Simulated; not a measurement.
YSb: how the free axis answers a strain

YSb, Fm-3m, a = 6.117 Å. The structure is a COD entry; whether it is the stable form wasn't checked. The program: PBEsol, PAW, 420 eV, Γ-centred 12×12×10 mesh on 4 atoms, Gaussian smearing 0.10 eV; no spin polarisation. Series: uniaxial strain along a, with b, c and atoms relaxed; x is the strain in per cent. The axes a, b, c are those of the computed cell (4.325, 4.325, 6.117 Å), along [1 1 0], [-1 1 0], [0 0 1] of the cell named above. y is the change of c in per cent of 6.117 Å.

```
x (%) y (%)
 -6.0      ?
 -4.0   0.15
 -2.0   0.08
  0.0   0.00
  2.0  -0.09
  4.0  -0.21
  6.0  -0.33
```

Problem. Fit y = c1 x + c2 x² to the other rows, say what c1 measures, and predict the missing y.

Solution. Least squares on the rows shown. y = −0.04439 x − 0.001789 x². So −c1 = 0.044 is Poisson's ratio for this pair of axes. Along b the same runs (not shown) give 0.58. At x = -6.0 the fit asked for gives 0.20 %. The run gave 0.21 %, so the fit is 0.01 % too low, a small miss on the scale of the series.

Wall time of the runs with 4 atoms in the input, where recorded: PBEsol single point, 15 s on one thread of Intel Xeon 6975P-C (Granite Rapids); PBEsol cell relaxation (6 runs), 4.8 to 7 min each on one thread of Arm Neoverse V1. This isn't a like-for-like benchmark. The hosts were shared with other jobs. The program was a development build.
